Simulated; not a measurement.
## Cr3As: the effect of functional

The system is Cr3As.

```xyz
4
Lattice="-1.7357 1.7357 4.0907 1.7357 -1.7357 4.0907 1.7357 1.7357 -4.0907" Properties=species:S:1:pos:R:3 pbc="T T T"
As    0.0000    0.0000    0.0000
Cr    0.0000    0.0000    4.0907
Cr    1.7357    0.0000    2.0453
Cr    0.0000    1.7357    2.0453
```

The cell comes from a database or a generator and needn't be the stable form of this composition.

Alike in all runs:

* Program: an electronic-structure code
* Task: band structure
* Potentials or basis: all-electron LAPW, scalar-relativistic
* Basis error allowed: 0.002 eV/atom
* k mesh: 11 × 11 × 11
* Occupations: fermi-dirac, width 0.05 eV
* Spin: collinear spin, ferromagnetic start
* Starting moments: [0.0, 3.0, 3.0, 3.0] μB

```csv
functional,cutoff,pressure (GPa),moment (μB)
PBEsol,286 eV (chosen from the basis error),?,?
LDA,285 eV (chosen from the basis error),-15.1,0.71
r2SCAN,286 eV (chosen from the basis error),12.7,1.68
```

**Question.** What does the run with functional PBEsol give?

**Answer.** Pressure -8.7 GPa; moment 0.83 μB.

Caveats: the starting moments weren't kept; only a ferromagnetic start was run, and an antiferromagnetic order may lie lower in energy (some runs).

Wall times with 4 atoms in the input: LDA band structure, 36 s; r2SCAN band structure, 3.7 min; PBEsol band structure, 4.2 min. They ran on 4 threads of Intel Xeon 6975P-C (Granite Rapids). Each time covers all that its run computed. The hosts were shared with other jobs. The program was a development build.
